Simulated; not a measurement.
# SnSe: reference runs

Reference runs on SnSe: the cell as given and a disturbed copy.

Everything below comes from runs of the program. Logs are shortened: lines on timing, memory, paths and dates and some standing lists are left out, and cuts for length are marked.

## 1. The slab as given

The cell holds a slab with vacuum, 4 atoms: a = 4.285 Å, b = 4.285 Å, c = 10.991 Å, α = 90.00°, β = 90.00°, γ = 90.00°.

## 2. Single point, PBE

Input file input.yaml:

```yaml
crystal:
  lattice:
    - [4.2853274191, 0.0, 0.0]
    - [0.0, 4.2853274191, 0.0]
    - [0.0, 0.0, 10.99069213]
  atoms:
    - { symbol: Sn, position: [0.0, 0.5, 0.62777089] }
    - { symbol: Sn, position: [0.5, 0.0, 0.37222911] }
    - { symbol: Se, position: [0.0, 0.5, 0.38396051] }
    - { symbol: Se, position: [0.5, 0.0, 0.61603949] }
kpoints:
  mp_grid: { grid: [6, 6, 3] }
scf:
  occupations: { method: fermi_dirac, width: 0.05 }
hamiltonian:
  xc: pbe
  pseudopotentials: { kind: all_electron, lapw: { basis_error: 0.001 } }
output:
  forces: true
  stress: true
  eigenvalues: true
  populations: true
```

Potentials or basis: all-electron LAPW, scalar-relativistic.

Command:

```
$ dft run input.yaml --threads 2 --pin off --max-ram 6144MiB --backend cpu --events-out ev --progress --plain --runs-dir out
```

The log of the run:

```text
Warning: RAYON_NUM_THREADS=2 ignored (pool sized by the plan → 2); use --threads N
Sn: projections on atomic orbitals take those of the free atom 1s2 2s2 2p6 3s2 3p6 3d10 4s2 4p6 4d10 5s2 5p2, of charge +0.00 (hamiltonian.pseudopotentials.projection_atoms)
Se: projections on atomic orbitals take those of the free atom 1s2 2s2 2p6 3s2 3p6 3d10 4s2 4p4, of charge +0.00 (hamiltonian.pseudopotentials.projection_atoms)
LAPW: plane waves up to 8.260 Å⁻¹, error target 1.0e-3 eV per atom; small_component_spin mean_spin; Se in spheres of 1.287 Å, 24 of its electrons in bands, Dirac shells []; Sn in spheres of 1.393 Å, 22 of its electrons in bands, Dirac shells [] (how accurate: hamiltonian.pseudopotentials.lapw.basis_error, Limitations)
Engine: dft, aarch64-unknown-linux-gnu
Pseudopotentials: kind: all_electron
Pseudopotential: Sn, LAPW, valence charge 22, lapw/all_electron/scalar/gaussian/Sn, Koelling and Harmon's equation, gaussian nucleus
Pseudopotential: Se, LAPW, valence charge 24, lapw/all_electron/scalar/gaussian/Se, Koelling and Harmon's equation, gaussian nucleus
Functional definition: PBE
  parameter kappa = 0.804
  parameter beta = 0.06672455060314922
  exchange = pbe_x(kappa = kappa, mu = beta*pi^2/3)
  correlation = pbe_c(beta = beta)
Crystal: 4 atoms, lattice volume = 201.833 Å³
Basis set: ecut = 259.9716278958104 eV, 1925 PW (Γ), exchange–correlation at level 2
Bands: 56, of which v1, the nominal top of the filled ones, is band 46 counted from 1 (45 counted from 0)
Symmetry: 16 space group operations
Space group: P4/nmm (ITA 129), of the structure as read, at distance tolerance 5.9e-5 Å
k-points: 20 of 108
Non-local potential: Sn, projectors of the file, none
Non-local potential: Se, projectors of the file, none
Initial density: superposition of atomic densities (neutral atoms: chi_scale 0, normalization atom)
Initial wavefunctions: plane waves of lowest kinetic energy (no species holds an atomic orbital)
Functional: x = pbe(κ = 0.804, μ = 0.2195149727645171), c = pbe(β = 0.06672455060314922)
iter 1 solved again at ethr=1.90e-3 eV; its pass at ethr=1.00e-1 eV (dr2=1.74e0 eV) is discarded
SCF iter   1: F=—  HF=-468432.269680 eV  |F-HF|=—  |Δ(HF+E_count)|=         —  Δρ=1.85e-2  dr2=1.74e0  ethr=1.90e-3  ⟨swp⟩=2.0  Hψ=7089  notcnv=0
preconditioner: auto → Resta (q_TF=auto, 2.393 Å⁻¹)  ε∞=1.9  [insulator: Δε(μ)=1.806 eV  Ē_g=17.586 eV  σ=0.050 eV  W_gap=1.00  n_scr=56 (ndim 8)  ℏωp=16.5 eV  f_vac=0.449  D(μ)=0.00/eV (n_scr^D=0)  ε∞_Penn≈1.9  vacuum switching on, ρ_ref=2.2e-2 e/Å³]
iter 2 solved again at ethr=8.91e-5 eV; its pass at ethr=1.90e-3 eV (dr2=8.19e-2 eV) is discarded
SCF iter   2: F=—  HF=-468431.763870 eV  |F-HF|=—  |Δ(HF+E_count)|=   5.06e-1  Δρ=5.92e-3  dr2=8.18e-2  ethr=8.91e-5  ⟨swp⟩=2.0  Hψ=5810  notcnv=0  defer=1
SCF iter   3: F=—  HF=-468431.757220 eV  |F-HF|=—  |Δ(HF+E_count)|=         —  Δρ=3.33e-3  dr2=3.53e-2  ethr=8.89e-5  ⟨swp⟩=2.0  Hψ=3344  notcnv=0
the basis was enlarged: its passes take 350.7 KiB over the memory plan, 2 of 2 planned eigensolver slots
SCF iter   4: F=—  HF=-468431.760717 eV  |F-HF|=—  |Δ(HF+E_count)|=   3.50e-3  Δρ=8.49e-4  dr2=2.40e-3  ethr=3.83e-5  ⟨swp⟩=2.4  Hψ=3409  notcnv=0
SCF iter   5: F=—  HF=-468431.760188 eV  |F-HF|=—  |Δ(HF+E_count)|=   5.29e-4  Δρ=1.61e-4  dr2=6.70e-5  ethr=2.61e-6  ⟨swp⟩=3.0  Hψ=3274  notcnv=0
SCF iter   6: F=—  HF=-468431.760270 eV  |F-HF|=—  |Δ(HF+E_count)|=   8.22e-5  Δρ=6.44e-5  dr2=2.14e-5  ethr=7.28e-8  ⟨swp⟩=3.0  Hψ=3363  notcnv=0
SCF iter   7: F=—  HF=-468431.760273 eV  |F-HF|=—  |Δ(HF+E_count)|=   2.85e-6  Δρ=1.57e-5  dr2=6.03e-7  ethr=2.32e-8  ⟨swp⟩=3.0  Hψ=3315  notcnv=0
SCF iter   8: F=—  HF=-468431.760274 eV  |F-HF|=—  |Δ(HF+E_count)|=   9.78e-7  Δρ=3.93e-6  dr2=4.69e-8  ethr=6.56e-10  ⟨swp⟩=3.0  Hψ=3392  notcnv=0
SCF iter   9: F=-468431.760274 eV  HF=-468431.760274 eV  |F-HF|=1.16e-9  |Δ(HF+E_count)|=   3.14e-9  Δρ=1.14e-6  dr2=3.17e-9  ethr=5.10e-11  ⟨swp⟩=3.0  Hψ=3351  notcnv=0
SCF 1 converged in 9 iterations: F = -468431.760274 eV  dr2 = 3.17e-9
SCF converged after 9 iterations
Free energy (F): -468431.760274 eV
Harris-Foulkes:  -468431.760274 eV  (|F-HF|=1.16e-9)
Internal energy: -468431.760274 eV  (E = F + TS)
E sigma→0 (E₀):  -468431.760274 eV
Entropy (-TS):   -0.000000 eV (-0.000 meV/atom)
Fermi energy:    4.184255 eV
--- Per-component energies (eV) ---
  E_band       = -5269.524250
  E_kinetic    = 488956.383291
  E_xc         = -13785.471254
  E_electrostatic = -943602.672311  (all electrons and nuclei)
  E_smearing   = -0.000000  (= −TS)
  E_closure    = 0.000000  (closes the sum)
  E_atoms      = -468415.564706  (free atoms, spherical and without spin; not in F)
  Σ components = -468431.760274   (vs F -468431.760274, Δ=0.00e0)
  Basis errors (estimates in eV, not in F): energy 4.7e-4 per atom: plane waves 4.4e-4 (2.6e-4 summed), levels above the bands 3.0e-58, relativity 1.4e-8, radial functions 3.2e-5, core shells 5.2e-8; eigenvalues (radial functions only) 7.4e-7; not estimated: angular momenta, meshes, grids; target (lapw.basis_error) 1.0e-3; muffin-tin radii Se 1.287 Å, Sn 1.393 Å
--- Forces (eV/Å), atoms counted from 1 ---
  atom   1  Sn     0.00000000     0.00000000     0.13917204
  atom   2  Sn     0.00000000     0.00000000    -0.13917204
  atom   3  Se    -0.00000000     0.00000000    -0.24835206
  atom   4  Se    -0.00000000     0.00000000     0.24835206
  max |Σ_I F_I| component: 1.02e-20 eV/Å
--- Stress (GPa, compression-positive) ---
        0.508654       0.000000       0.000000
        0.000000       0.508654       0.000000
        0.000000       0.000000       0.812886
  P = ⅓ Tr σ = 0.6101 GPa (6.101 kbar)
--- Band table (eV; the first three rows and the last of 20) ---
  k-point 0: bands = ["-203.8933", "-203.8933", "-143.3628", "-143.3628", "-143.3628", "-143.3628", "-143.3540", "-143.3540", "-125.6086", "-125.6086", "-81.4104", "-81.4104", "-81.4104", "-81.4104", "-81.3617", "-81.3617", "-43.5776", "-43.5774", "-43.5760", "-43.5759", "-43.5719", "-43.5718", "-43.5704", "-43.5704", "-43.5702", "-43.5702", "-17.6456", "-17.6403", "-17.6363", "-17.6356", "-17.6295", "-17.6077", "-17.6036", "-17.6036", "-17.5898", "-17.5898", "-9.8237", "-8.6432", "-2.7312", "-1.4483", "0.0800", "0.4733", "0.4733", "1.7969", "1.7969", "3.2007", "5.1272", "7.0668", "7.2937", "7.9148", "7.9148", "8.8454", "9.2198", "9.2198", "9.2482", "10.7853"]
  k-point 1: bands = ["-203.8933", "-203.8933", "-143.3628", "-143.3628", "-143.3628", "-143.3628", "-143.3540", "-143.3540", "-125.6086", "-125.6086", "-81.4104", "-81.4104", "-81.4104", "-81.4104", "-81.3617", "-81.3617", "-43.5776", "-43.5774", "-43.5760", "-43.5759", "-43.5719", "-43.5718", "-43.5704", "-43.5704", "-43.5702", "-43.5702", "-17.6456", "-17.6403", "-17.6363", "-17.6356", "-17.6294", "-17.6077", "-17.6036", "-17.6036", "-17.5898", "-17.5898", "-9.8236", "-8.6432", "-2.7316", "-1.4483", "0.0842", "0.4734", "0.4734", "1.7968", "1.7968", "3.2005", "4.9938", "7.2941", "7.6612", "7.9141", "7.9141", "8.6452", "9.2204", "9.2204", "9.2448", "9.7215"]
  k-point 2: bands = ["-203.8933", "-203.8933", "-143.3628", "-143.3628", "-143.3628", "-143.3628", "-143.3540", "-143.3540", "-125.6086", "-125.6086", "-81.4105", "-81.4104", "-81.4104", "-81.4104", "-81.3617", "-81.3617", "-43.5776", "-43.5774", "-43.5759", "-43.5759", "-43.5719", "-43.5718", "-43.5704", "-43.5704", "-43.5702", "-43.5702", "-17.6432", "-17.6384", "-17.6378", "-17.6321", "-17.6321", "-17.6081", "-17.6034", "-17.6021", "-17.5914", "-17.5904", "-9.6981", "-8.6356", "-3.1059", "-1.9744", "0.1547", "0.6825", "0.8316", "1.9444", "2.3901", "3.0546", "5.2605", "6.5804", "6.9690", "7.3145", "7.5885", "8.2532", "8.7942", "8.8134", "10.0890", "10.3912"]
  k-point 19: bands = ["-203.8933", "-203.8933", "-143.3628", "-143.3628", "-143.3628", "-143.3628", "-143.3540", "-143.3540", "-125.6086", "-125.6086", "-81.4105", "-81.4105", "-81.4104", "-81.4104", "-81.3617", "-81.3617", "-43.5775", "-43.5775", "-43.5758", "-43.5758", "-43.5718", "-43.5718", "-43.5705", "-43.5705", "-43.5702", "-43.5702", "-17.6577", "-17.6577", "-17.6240", "-17.6240", "-17.6090", "-17.6090", "-17.6061", "-17.6061", "-17.5904", "-17.5904", "-8.6666", "-8.6666", "-2.4655", "-2.4655", "-1.2655", "-1.2655", "0.2971", "0.2971", "1.8065", "1.8065", "7.1459", "7.1459", "8.2463", "8.2463", "8.4328", "8.4328", "9.9607", "9.9607", "10.8869", "10.8869"]
--- Löwdin populations: 4 sites ---
  site symbol       q [e]
     0     Sn     49.6425
     1     Sn     49.6425
     2     Se     34.2923
     3     Se     34.2923
  spilling = 0.000777 (of n_electrons = 168.000000)
```

It took 25 s on 2 threads of Arm Neoverse V2, shared host; peak memory 0.56 GiB.

Results:

| Property | Result |
| --- | --- |
| Free energy | -468431.7603 eV |
| Largest force | 0.248 eV/Å |
| Band gap on the k mesh | 1.53 eV, direct |
| Loewdin charges | Sn +0.36; Se -0.29 e |

Forces on the atoms (eV/Å):
```
Sn   0.000  0.000  0.139
Sn   0.000  0.000 -0.139
Se   0.000  0.000 -0.248
Se   0.000  0.000  0.248
```

Stress tensor (GPa, compression positive):
```
0.51 0.00 0.00
0.00 0.51 0.00
0.00 0.00 0.81
```

Levels at points of the mesh, in eV from the valence-band top:
```
             k point  band 42  band 43  band 44  band 45  band 46  band 47  band 48  band 49  band 50  band 51
  (0.00, 0.00, 0.00)    -2.96    -2.96    -1.63    -1.63    -0.23     1.70     3.64     3.86     4.49     4.49
 (0.00, -0.50, 0.00)    -2.22    -1.46    -1.46    -0.17    -0.17     1.60     1.60     2.16     2.16     3.22
(-0.50, -0.50, 0.00)    -4.69    -3.13    -3.13    -1.62    -1.62     3.75     3.75     4.77     4.77     5.03
```

Caveat: spin-orbit coupling is left out, which moves the levels of the heavy elements.

## 3. Single point, PBE (atoms moved at random, drawn with an rms of 0.05 Å)

Input file input.yaml:

```yaml
crystal:
  lattice:
    - [4.2853274191, 0.0, 0.0]
    - [0.0, 4.2853274191, 0.0]
    - [0.0, 0.0, 10.99069213]
  atoms:
    - { symbol: Sn, position: [-0.006337, 0.519934, 0.63154] }
    - { symbol: Sn, position: [0.49755, 0.005849, 0.376069] }
    - { symbol: Se, position: [-0.001396, 0.492114, 0.381463] }
    - { symbol: Se, position: [0.51271, -0.002917, 0.61488] }
kpoints:
  mp_grid: { grid: [6, 6, 3] }
scf:
  occupations: { method: fermi_dirac, width: 0.05 }
hamiltonian:
  xc: pbe
  pseudopotentials: { kind: all_electron, lapw: { basis_error: 0.001 } }
output:
  forces: true
  stress: true
  eigenvalues: true
  populations: true
```

Potentials or basis: all-electron LAPW, scalar-relativistic.

Command:

```
$ dft run input.yaml --threads 2 --pin off --max-ram 6144MiB --backend cpu --events-out ev --progress --plain --runs-dir out
```

The log of the run:

```text
Warning: RAYON_NUM_THREADS=2 ignored (pool sized by the plan → 2); use --threads N
Sn: projections on atomic orbitals take those of the free atom 1s2 2s2 2p6 3s2 3p6 3d10 4s2 4p6 4d10 5s2 5p2, of charge +0.00 (hamiltonian.pseudopotentials.projection_atoms)
Se: projections on atomic orbitals take those of the free atom 1s2 2s2 2p6 3s2 3p6 3d10 4s2 4p4, of charge +0.00 (hamiltonian.pseudopotentials.projection_atoms)
LAPW: plane waves up to 8.483 Å⁻¹, error target 1.0e-3 eV per atom; small_component_spin mean_spin; Se in spheres of 1.263 Å, 24 of its electrons in bands, Dirac shells []; Sn in spheres of 1.363 Å, 22 of its electrons in bands, Dirac shells [] (how accurate: hamiltonian.pseudopotentials.lapw.basis_error, Limitations)
Engine: dft, aarch64-unknown-linux-gnu
Pseudopotentials: kind: all_electron
Pseudopotential: Sn, LAPW, valence charge 22, lapw/all_electron/scalar/gaussian/Sn, Koelling and Harmon's equation, gaussian nucleus
[... 61 lines left out ...]
  k-point 1: bands = ["-203.9771", "-203.8267", "-143.4506", "-143.4472", "-143.4336", "-143.2979", "-143.2953", "-143.2862", "-125.7105", "-125.5037", "-81.5124", "-81.5087", "-81.4655", "-81.3055", "-81.3050", "-81.2594", "-43.6657", "-43.6640", "-43.6574", "-43.6523", "-43.6520", "-43.5108", "-43.5100", "-43.5048", "-43.5012", "-43.4997", "-17.7414", "-17.7325", "-17.7139", "-17.6965", "-17.6926", "-17.5389", "-17.5337", "-17.5293", "-17.4976", "-17.4974", "-9.8396", "-8.6479", "-2.7330", "-1.4578", "0.1017", "0.4658", "0.4850", "1.7826", "1.8027", "3.1848", "4.9779", "7.1738", "7.6601", "7.8870", "7.9428", "8.6351", "9.1247", "9.2688", "9.4331", "9.7022"]
  k-point 2: bands = ["-203.9771", "-203.8267", "-143.4506", "-143.4472", "-143.4336", "-143.2979", "-143.2953", "-143.2862", "-125.7105", "-125.5037", "-81.5124", "-81.5087", "-81.4655", "-81.3055", "-81.3050", "-81.2594", "-43.6657", "-43.6640", "-43.6574", "-43.6523", "-43.6520", "-43.5108", "-43.5100", "-43.5048", "-43.5012", "-43.4997", "-17.7393", "-17.7343", "-17.7120", "-17.6969", "-17.6928", "-17.5372", "-17.5317", "-17.5309", "-17.4984", "-17.4975", "-9.7163", "-8.6374", "-3.1041", "-1.9813", "0.1528", "0.6731", "0.8529", "1.9324", "2.3867", "3.0443", "5.2338", "6.5692", "6.9754", "7.3180", "7.5291", "8.2662", "8.7710", "8.8874", "10.1037", "10.3688"]
  k-point 55: bands = ["-203.9771", "-203.8267", "-143.4506", "-143.4472", "-143.4336", "-143.2979", "-143.2953", "-143.2862", "-125.7105", "-125.5037", "-81.5125", "-81.5087", "-81.4655", "-81.3055", "-81.3050", "-81.2594", "-43.6657", "-43.6638", "-43.6574", "-43.6523", "-43.6519", "-43.5109", "-43.5099", "-43.5048", "-43.5012", "-43.4997", "-17.7539", "-17.7230", "-17.7041", "-17.6991", "-17.6944", "-17.5489", "-17.5226", "-17.5200", "-17.5006", "-17.4999", "-8.8093", "-8.5367", "-2.5702", "-2.4464", "-1.2588", "-1.1973", "0.2782", "0.2963", "1.7878", "1.8538", "6.8591", "7.3271", "8.0732", "8.1329", "8.6295", "8.6403", "9.9402", "9.9582", "10.8804", "10.8863"]
--- Löwdin populations: 4 sites ---
  site symbol       q [e]
     0     Sn     49.6399
     1     Sn     49.6500
     2     Se     34.2957
     3     Se     34.2837
  spilling = 0.000778 (of n_electrons = 168.000000)
```

Run time: 2.5 min. Hardware: 2 threads of Arm Neoverse V2, shared host; peak memory 0.92 GiB.

Results:

```yaml
Free_energy: -468431.7349 eV
Largest_force: 0.680 eV/Å
Band_gap_on_the_k_mesh: 1.51 eV, direct
Loewdin_charges: Sn +0.36, +0.35; Se -0.30, -0.28 e
```

Forces in eV/Å, atoms in the order of the input:
```
Sn   0.027 -0.020 -0.261
Sn  -0.031  0.028 -0.580
Se   0.094  0.009  0.167
Se  -0.089 -0.016  0.674
```

Caveat: spin-orbit coupling is left out, which moves the levels of the heavy elements.
